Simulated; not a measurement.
The system is ZrPbO3.

```
Pb Zr O
1.0
     4.20893    0.00000    0.00000
     0.00000    4.20893    0.00000
     0.00000    0.00000    4.20893
Pb Zr O
1 1 3
Direct
  0.50000 0.50000 0.50000
  0.00000 0.00000 0.00000
  0.00000 0.50000 0.00000
  0.00000 0.00000 0.50000
  0.50000 0.00000 0.00000
```

The cell is a database's computed one.

Base run:

- Program: an electronic-structure code
- Functional: r2SCAN
- Potentials or basis: built-in PAW
- Cutoff: 500 eV (not typed: the program's choice for these potentials)
- k mesh: 6 × 6 × 6
- Occupations: fermi-dirac, width 0.05 eV
- Spin: no spin polarisation

Its results: band gap on the k mesh 2.73 eV, indirect (least direct gap 2.86 eV); pressure -5.6 GPa.

Problem. The run is repeated on the same cell with these changes: hubbard terms from none to Zr d U = 5 eV; hubbard projectors from none to ortho-atomic (the default). What comes out?

Solution. Band gap on the k mesh 2.65 eV, indirect (least direct gap 2.80 eV); pressure -3.0 GPa.

Caveats: spin-orbit coupling is left out, which as a rule narrows the gap of such compounds by several tenths of an eV; the PAW data sets come from PBE, with cores solved anew for the run's functional, which leaves a small shift of forces and pressure; the density of states is complete only up to the lowest level of the last band computed.

A k mesh can miss the band edges.

Cost: of two timed runs behind this (inputs of 5 atoms), the shorter took 7.2 s of wall time and the longer 8.6 s, on 2 threads of Arm Neoverse V1. Launch command: `dft run input.yaml --threads 2 --pin off --max-ram 5632MiB --backend cpu --events-out ev --progress --plain --runs-dir out`. The hosts were shared with other jobs. The program was a development build.
